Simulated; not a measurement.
# LaSe (Fm-3m): convergence with wavefunction cutoff

Aim: find how far wavefunction cutoff must go before the results for LaSe settle, at PBE+U. This setting moves, with any that are tied to it; all else stays.

Everything below comes from runs of the program. Logs are shortened: lines on timing, memory, paths and dates and some standing lists are left out, and cuts for length are marked.

## (1) Starting point

The structure is cubic, space group Fm-3m (No. 225). Conventional cell: a = 6.060 Å, b = 6.060 Å, c = 6.060 Å, α = 90.00°, β = 90.00°, γ = 90.00°. La (site symmetry m-3m) has 6 Se at 3.03 Å as nearest neighbours. Se (site symmetry m-3m) has 6 La at 3.03 Å as nearest neighbours.

## (2) With wavefunction cutoff 200 eV

Contents of input.yaml:

```yaml
crystal:
  lattice:
    - [0.0, 3.03, 3.03]
    - [3.03, 0.0, 3.03]
    - [3.03, 3.03, 0.0]
  atoms:
    - { symbol: La, position: [0.0, 0.0, 0.0] }
    - { symbol: Se, position: [0.5, 0.5, 0.5] }
hamiltonian:
  xc: pbe
  pseudopotentials: { kind: paw }
  hubbard: { sites: [{ species: La, l: f, u_eff: 7.0 }] }
kpoints:
  mp_grid: { grid: [6, 6, 6] }
scf:
  occupations: { method: gaussian, width: 0.05 }
output:
  forces: true
  stress: true
  eigenvalues: true
basis:
  ecutwfc: "200 eV"
```

Potentials or basis: built-in PAW.

On the command line:

```bash
$ dft run input.yaml --threads 2 --pin off --max-ram 5632MiB --backend cpu --events-out ev --progress --plain --runs-dir out
```

The log of the run:

```text
Warning: basis.ecutwfc = 200 eV is below the records' recommended 420 eV, and the density's cutoff is lower with it unless basis.ecutrho_ratio is high enough to keep the records' density cutoff: compare with a run at a higher cutoff
Warning: RAYON_NUM_THREADS=2 ignored (pool sized by the plan → 2); use --threads N
La: projections on atomic orbitals take those of the free atom [Kr 4d10] 4f0 5s2 5p6 5d1 6s2, of charge +0.00 (hamiltonian.pseudopotentials.projection_atoms); the dataset's partial waves leave at most 1.9e-5 of an orbital's norm unspanned inside its sphere
Se: projections on atomic orbitals take those of the free atom [Ar] 3d10 4s2 4p4, of charge +0.00 (hamiltonian.pseudopotentials.projection_atoms); the dataset's partial waves leave at most 2.3e-6 of an orbital's norm unspanned inside its sphere
Engine: dft, aarch64-unknown-linux-gnu
Pseudopotentials: kind: paw
Pseudopotential: La, paw, valence charge 11, recommended cutoff 420 eV (normal), La.paw
Pseudopotential: Se, paw, valence charge 16, recommended cutoff 420 eV (normal), Se.paw
Functional definition: PBE
  parameter kappa = 0.804
  parameter beta = 0.06672455060314922
  exchange = pbe_x(kappa = kappa, mu = beta*pi^2/3)
  correlation = pbe_c(beta = beta)
Crystal: 2 atoms, lattice volume = 55.636 Å³
Basis set: ecut = 200 eV, 339 PW (Γ), exchange–correlation on 40×40×40 points (8 copies of the dense FFT grid, shifted against one another)
Bands: 18, of which v1, the nominal top of the filled ones, is band 14 counted from 1 (13 counted from 0)
Symmetry: 48 space group operations
Space group: Fm-3m (ITA 225), of the structure as read, at distance tolerance 3.8e-5 Å
k-points: 16 of 216
Non-local potential: La, projectors of the file, l = 0: 3, l = 1: 2, l = 2: 2, l = 3: 3
Non-local potential: Se, projectors of the file, l = 0: 2, l = 1: 2, l = 2: 3, l = 3: 1
PAW form: soft (Blöchl's): semilocal exchange-correlation on the pseudo side does not see the compensation charge
PAW one-centre angular grid: La, 590 points (default); XC on 64 Gauss nodes
PAW one-centre angular grid: Se, 590 points (default); XC on 64 Gauss nodes
Initial density: superposition of atomic densities (chi_scale 0.1, normalization cell, long waves kept (reshape's long-wave potential 0.00 eV rms))
Initial wavefunctions: pseudopotential atomic-orbital guess
Functional: x = pbe(κ = 0.804, μ = 0.2195149727645171), c = pbe(β = 0.06672455060314922)
SCF iter   1: F=—  HF=-11720.365867 eV  |F-HF|=—  |Δ(HF+E_count)|=         —  Δρ=5.01e-2  dr2=2.37e0  ethr=3.10e-3  ⟨swp⟩=3.2  Hψ=1145  notcnv=0
preconditioner: auto → none  [insulator: Δε(μ)=0.101 eV  Ē_g=12.744 eV  σ=0.050 eV  W_gap=0.71  n_scr=14 (ndim 8)  ℏωp=19.3 eV  f_vac=0.000  D(μ)=0.83/eV (n_scr^D=0)  ε∞_Penn≈3.3]
SCF iter   2: F=—  HF=-11719.065617 eV  |F-HF|=—  |Δ(HF+E_count)|=    1.30e0  Δρ=2.47e-2  dr2=4.37e-1  ethr=3.10e-3  ⟨swp⟩=3.0  Hψ=757  notcnv=0  defer=7
SCF iter   3: F=—  HF=-11718.929321 eV  |F-HF|=—  |Δ(HF+E_count)|=   1.36e-1  Δρ=7.41e-3  dr2=1.67e-2  ethr=1.62e-3  ⟨swp⟩=2.0  Hψ=489  notcnv=0  defer=7
SCF iter   4: F=—  HF=-11718.922226 eV  |F-HF|=—  |Δ(HF+E_count)|=   7.10e-3  Δρ=1.24e-3  dr2=5.12e-4  ethr=6.19e-5  ⟨swp⟩=2.0  Hψ=540  notcnv=0  defer=7
SCF iter   5: F=—  HF=-11718.922460 eV  |F-HF|=—  |Δ(HF+E_count)|=   2.35e-4  Δρ=1.15e-4  dr2=3.53e-6  ethr=1.90e-6  ⟨swp⟩=2.0  Hψ=498  notcnv=0  defer=7
SCF iter   6: F=—  HF=-11718.922468 eV  |F-HF|=—  |Δ(HF+E_count)|=   7.82e-6  Δρ=1.61e-5  dr2=7.30e-8  ethr=3.70e-10  ⟨swp⟩=5.9  Hψ=1378  notcnv=0
SCF iter   7: F=-11718.922468 eV  HF=-11718.922468 eV  |F-HF|=2.49e-9  |Δ(HF+E_count)|=   8.20e-8  Δρ=1.44e-6  dr2=2.80e-9  ethr=2.71e-10  ⟨swp⟩=2.0  Hψ=893  notcnv=0
SCF 1 converged in 7 iterations: F = -11718.922468 eV  dr2 = 2.80e-9
SCF converged after 7 iterations
Free energy (F): -11718.922468 eV
Harris-Foulkes:  -11718.922468 eV  (|F-HF|=2.49e-9)
Internal energy: -11718.921636 eV  (E = F + TS)
E sigma→0 (E₀):  -11718.922052 eV
Entropy (-TS):   -0.000832 eV (-0.416 meV/atom)
Fermi energy:    12.480445 eV
--- Per-component energies (eV) ---
  E_band       = -409.894039
  E_kinetic    = 316.893937
  E_local      = -2812.918111  (includes V_loc(G=0)·N_el)
  E_nonlocal   = -469.068851
  E_hartree    = 1361.264379
  E_xc         = -246.663744
  E_vxc        = -249.753578  (∫ρ·V_xc dr)
  E_hubbard    = 0.201122  (on-site DFT+U / exact-exchange correction)
  E_vhub       = 0.200087  (the Hubbard potential's part of the band-sum identity)
  E_paw        = -7359.281190  (= ΣΔE_a)
  E_vpaw       = 82.232808  (= ΣTr[D̂ρ^β])
  E_aug_tail   = -0.010193  (compensation charges beyond the density's cutoff)
  E_ewald      = -2509.338985
  E_smearing   = -0.000832  (= −TS)
  E_closure    = 0.000000  (closes the sum)
  Σ components = -11718.922468   (vs F -11718.922468, Δ=0.00e0)
--- Forces (eV/Å), atoms counted from 1 ---
  atom   1  La    -0.00000000     0.00000000    -0.00000000
  atom   2  Se     0.00000000    -0.00000000    -0.00000000
  max |Σ_I F_I| component: 1.54e-29 eV/Å
--- Stress (GPa, compression-positive) ---
        2.673502       0.000000       0.000000
        0.000000       2.673502       0.000000
        0.000000      -0.000000       2.673502
  P = ⅓ Tr σ = 2.6735 GPa (26.735 kbar)
--- Band table (eV; the first three rows and the last of 16) ---
  k-point 0: bands = ["-39.2451", "-39.2451", "-39.2451", "-39.2109", "-39.2109", "-21.4767", "-4.9822", "-4.9822", "-4.9822", "-2.0073", "9.4902", "9.4902", "9.4902", "12.2216", "12.2216", "12.2216", "13.1216", "13.1216"]
  k-point 1: bands = ["-39.3375", "-39.3375", "-39.2750", "-39.2548", "-39.2548", "-21.4842", "-5.2761", "-4.9973", "-4.9973", "-1.6556", "8.4430", "8.8393", "8.8393", "12.4566", "12.6795", "12.6795", "14.2504", "14.2504"]
  k-point 2: bands = ["-39.3522", "-39.3522", "-39.2698", "-39.2698", "-39.2679", "-21.4622", "-5.7110", "-5.0177", "-5.0177", "-1.0393", "7.1079", "8.0138", "8.0138", "13.2210", "13.8273", "13.8273", "16.0564", "16.4541"]
  k-point 15: bands = ["-39.3667", "-39.3493", "-39.2928", "-39.2736", "-39.2439", "-21.4316", "-5.4188", "-5.3011", "-5.2585", "-1.5381", "8.0449", "8.4135", "8.6383", "11.8547", "14.3567", "15.0143", "15.7785", "15.8531"]
Occupation matrices written to <dir>
```

Wall time 1.1 s (2 threads of Arm Neoverse V1, shared host); peak memory 0.28 GiB.

What came out:

```yaml
Free_energy: -11718.9225 eV
Pressure: 2.7 GPa
Band_gap_on_the_k_mesh: none (metal or under the smearing width)
```

## (3) With wavefunction cutoff 250 eV

input.yaml: that of step 2 with these lines changed.

```diff
@@ -21,2 +21,2 @@
 basis:
-  ecutwfc: "200 eV"
+  ecutwfc: "250 eV"
```

Potentials or basis: built-in PAW.

On the command line:

```bash
$ dft run input.yaml --threads 2 --pin off --max-ram 5632MiB --backend cpu --events-out ev --progress --plain --runs-dir out
```

It took 1.1 s on 2 threads of Arm Neoverse V1, shared host; peak memory 0.29 GiB.

What came out:

```
Free energy            : -11722.1037 eV
Pressure               : 3.3 GPa
Band gap on the k mesh : none (metal or under the smearing width)
```

## (4) With wavefunction cutoff 300 eV

input.yaml: that of step 3 with these lines changed.

```diff
@@ -21,2 +21,2 @@
 basis:
-  ecutwfc: "250 eV"
+  ecutwfc: "300 eV"
```

On the command line:

```bash
$ dft run input.yaml --threads 2 --pin off --max-ram 5632MiB --backend cpu --events-out ev --progress --plain --runs-dir out
```

Run time: 1.2 s. Hardware: 2 threads of Arm Neoverse V1, shared host; peak memory 0.3 GiB.

What came out:

```yaml
Free_energy: -11722.6441 eV
Pressure: 3.2 GPa
Band_gap_on_the_k_mesh: none (metal or under the smearing width)
```

## (5) With wavefunction cutoff 350 eV

input.yaml: that of step 4 with these lines changed.

```diff
@@ -21,2 +21,2 @@
 basis:
-  ecutwfc: "300 eV"
+  ecutwfc: "350 eV"
```

On the command line:

```bash
$ dft run input.yaml --threads 2 --pin off --max-ram 5632MiB --backend cpu --events-out ev --progress --plain --runs-dir out
```

Run time: 1.3 s. Hardware: 2 threads of Arm Neoverse V1, shared host; peak memory 0.32 GiB.

What came out:

- Free energy: -11722.7038 eV
- Pressure: 3.1 GPa
- Band gap on the k mesh: none (metal or under the smearing width)

## (6) With wavefunction cutoff 400 eV

input.yaml: that of step 5 with these lines changed.

```diff
@@ -21,2 +21,2 @@
 basis:
-  ecutwfc: "350 eV"
+  ecutwfc: "400 eV"
```

Potentials or basis: built-in PAW.

On the command line:

```bash
$ dft run input.yaml --threads 2 --pin off --max-ram 5632MiB --backend cpu --events-out ev --progress --plain --runs-dir out
```

It took 1.4 s on 2 threads of Arm Neoverse V1, shared host; peak memory 0.33 GiB.

Results (log left out):

```
Free energy            : -11722.7070 eV
Pressure               : 3.1 GPa
Band gap on the k mesh : none (metal or under the smearing width)
```

## (7) With wavefunction cutoff 450 eV

input.yaml: that of step 6 with these lines changed.

```diff
@@ -21,2 +21,2 @@
 basis:
-  ecutwfc: "400 eV"
+  ecutwfc: "450 eV"
```

On the command line:

```bash
$ dft run input.yaml --threads 2 --pin off --max-ram 5632MiB --backend cpu --events-out ev --progress --plain --runs-dir out
```

It took 1.6 s on 2 threads of Arm Neoverse V1, shared host; peak memory 0.34 GiB.

The run converged. Its results:

| Property | Result |
| --- | --- |
| Free energy | -11722.7074 eV |
| Pressure | 3.1 GPa |
| Band gap on the k mesh | none (metal or under the smearing width) |

## (8) With wavefunction cutoff 500 eV

input.yaml: that of step 7 with these lines changed.

```diff
@@ -21,2 +21,2 @@
 basis:
-  ecutwfc: "450 eV"
+  ecutwfc: "500 eV"
```

On the command line:

```bash
$ dft run input.yaml --threads 2 --pin off --max-ram 5632MiB --backend cpu --events-out ev --progress --plain --runs-dir out
```

Wall time 1.7 s (2 threads of Arm Neoverse V1, shared host); peak memory 0.36 GiB.

It converged, with:

```yaml
Free_energy: -11722.7078 eV
Pressure: 3.1 GPa
Band_gap_on_the_k_mesh: none (metal or under the smearing width)
```

## (9) With wavefunction cutoff 600 eV

input.yaml: that of step 8 with these lines changed.

```diff
@@ -21,2 +21,2 @@
 basis:
-  ecutwfc: "500 eV"
+  ecutwfc: "600 eV"
```

Potentials or basis: built-in PAW.

On the command line:

```bash
$ dft run input.yaml --threads 2 --pin off --max-ram 5632MiB --backend cpu --events-out ev --progress --plain --runs-dir out
```

It took 1.9 s on 2 threads of Arm Neoverse V1, shared host; peak memory 0.39 GiB.

The run converged. Its results:

```
Free energy            : -11722.7080 eV
Pressure               : 3.1 GPa
Band gap on the k mesh : none (metal or under the smearing width)
```

## (10) With wavefunction cutoff 800 eV

input.yaml: that of step 9 with these lines changed.

```diff
@@ -21,2 +21,2 @@
 basis:
-  ecutwfc: "600 eV"
+  ecutwfc: "800 eV"
```

On the command line:

```bash
$ dft run input.yaml --threads 2 --pin off --max-ram 5632MiB --backend cpu --events-out ev --progress --plain --runs-dir out
```

Run time: 2.5 s. Hardware: 2 threads of Arm Neoverse V1, shared host; peak memory 0.45 GiB.

The run converged. Its results:

```
Free energy            : -11722.7081 eV
Pressure               : 3.1 GPa
Band gap on the k mesh : none (metal or under the smearing width)
```

## (11) Summary

```tsv
wavefunction cutoff	energy less the tightest run, at zero smearing (meV/atom)	pressure (GPa)	SCF cycles	CPU time (s)	peak memory (GiB)
200 eV	1892.83	2.67	7	2	0.28
250 eV	302.23	3.26	7	2.1	0.29
300 eV	32.01	3.20	7	2.2	0.3
350 eV	2.17	3.15	7	2.5	0.32
400 eV	0.54	3.14	7	2.6	0.33
450 eV	0.34	3.14	7	2.9	0.34
500 eV	0.16	3.14	7	3.2	0.36
600 eV	0.05	3.14	7	3.6	0.39
800 eV	0.00	3.14	7	4.7	0.45
```

Against the tightest run, the energy stays within 1 meV/atom from 400 eV on; the pressure stays within 0.1 GPa from 300 eV on. The tightest run that finished is the yardstick and may itself not be fully converged.

Caveats: the magnetic or orbital state may not be the lowest; U without spin polarisation on a metal has little footing.
